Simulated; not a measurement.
NaH2N, a database entry at a rescaled volume

```
H N Na
1.0
    -4.54528    0.00000    4.09426
     4.54528    0.00000    4.09426
     0.00000    5.31070    4.09426
H N Na
8 4 4
Direct
  0.33200 0.41200 0.88600
  0.29800 0.21800 0.11400
  0.58800 0.66800 0.11400
  0.78200 0.70200 0.88600
  0.41800 0.83800 0.61400
  0.45200 0.03200 0.38600
  0.16200 0.58200 0.38600
  0.96800 0.54800 0.61400
  0.23650 0.23650 0.00000
  0.76350 0.76350 0.00000
  0.51350 0.01350 0.50000
  0.98650 0.48650 0.50000
  0.85480 0.85480 0.29040
  0.14520 0.14520 0.70960
  0.89520 0.39520 0.20960
  0.60480 0.10480 0.79040
```

Method: PBE, no spin polarisation; PAW, plane waves to 420 eV, 4×4×4 Γ-centred mesh, fermi-dirac occupations (width 0.1 eV), atoms fixed.

**Formation energy.** -0.27 eV an atom against the elements' usual phases (free molecules for gases, crystals otherwise, with no correction for O₂ or N₂), so it is bound against them; other compounds may still compete. Relaxing would lower it.
**Forces.** The largest is on N9 (and as large on other atoms): 4.24 eV/Å, components (0.00, 0.00, -4.24). It makes 132° with the line to a nearest neighbour, H1 at 0.95 Å.
**Band edges.** Within 0.7 eV of the edges, the states project mainly on N p (93 %) below the gap and on Na s (53 %), N s (23 %) and H s (13 %) above it.
**Charges.** Bader charges in e: Na +0.84, H +0.28, N -1.40. In the mean Na gives up most and N takes most.
**Electronic structure.** The gap is 2.05 eV, indirect (the least direct gap found is 2.09 eV).

Origin: a database entry at a rescaled volume. Caveats: forces this large suggest misplaced atoms in the database entry; atoms or cell far from equilibrium.

It took 3.2 min on 1 thread of Arm Neoverse V1 (shared host), peak memory 0.45 GiB, starting from a saved density. The time holds forces, stress, Bader, DOS, ELF.
